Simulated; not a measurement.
Wanted: the native input for a run.

* Task: relaxation of cell and atoms
* Functional: PBE
* Potentials or basis: built-in PAW
* Cutoff: 420 eV (not typed: the program's choice for these potentials)
* k mesh: 10 × 10 × 10
* Occupations: fermi-dirac, width 0.05 eV
* Spin: collinear spin, ferromagnetic start
* Starting moments: [7.0, 0.0, 0.0, 3.0, 3.0] μB

EuFe2As2:

```
Eu As Fe
1.0
    -1.95310    1.95310    6.06235
     1.95310   -1.95310    6.06235
     1.95310    1.95310   -6.06235
Eu As Fe
1 2 2
Direct
  0.00000 0.00000 0.00000
  0.63750 0.63750 0.00000
  0.36250 0.36250 0.00000
  0.75000 0.25000 0.50000
  0.25000 0.75000 0.50000
```

These files were run (other wordings do the same):

input.yaml

```yaml
crystal:
  lattice:
    - [-1.9531, 1.9531, 6.06235]
    - [1.9531, -1.9531, 6.06235]
    - [1.9531, 1.9531, -6.06235]
  atoms:
    - { symbol: Eu, position: [0.0, 0.0, 0.0], spin: 7.0 }
    - { symbol: As, position: [0.6375, 0.6375, 0.0] }
    - { symbol: As, position: [0.3625, 0.3625, 0.0] }
    - { symbol: Fe, position: [0.75, 0.25, 0.5], spin: 3.0 }
    - { symbol: Fe, position: [0.25, 0.75, 0.5], spin: 3.0 }
hamiltonian:
  xc: pbe
  pseudopotentials: { kind: paw }
magnetization:
  spin_polarized: true
kpoints:
  mp_grid: { grid: [10, 10, 10] }
scf:
  occupations: { method: fermi_dirac, width: 0.05 }
output:
  forces: true
  stress: true
relax:
  f_tol: 0.01
  max_steps: 40
  cell: { stress_tol: 0.05 }
```

Potentials or basis: built-in PAW.

Launch:

```console
$ dft run input.yaml --threads 2 --pin off --max-ram 5632MiB --backend cpu --events-out ev --progress --plain --runs-dir out
```

Results of the run:

| Item | Value |
| --- | --- |
| Relaxed volume | 17.01 Å³/atom |
| Relaxed cell | a = 6.082 Å, b = 6.082 Å, c = 6.082 Å, α = 141.90°, β = 141.90°, γ = 54.99° |
| Space group after relaxing (to 0.05 Å) | I4/mmm (No. 139) |
| Energy gained by relaxing | 45.2 meV/atom |
| Ionic steps | 9 |
| Pressure after relaxing | 0.0 GPa |
| Net moment | 6.83 μB per cell |
| Absolute moment | 7.13 μB per cell |
| Site moments | Eu +6.72; As -0.02; Fe -0.05 μB |

Caveat: the plane-wave basis is chosen anew once the cell has moved, so the energies of steps on either side of that aren't comparable; without U or exact exchange the f levels are misplaced, which can close gaps and shift moments and volumes; only a ferromagnetic start was run, and an antiferromagnetic order may lie lower in energy.

It took 6.6 min on 2 threads of Intel(R) Xeon(R) Platinum 8175M CPU @ 2.50GHz (Skylake/Cascade Lake), on a shared host, peak memory 1.3 GiB.
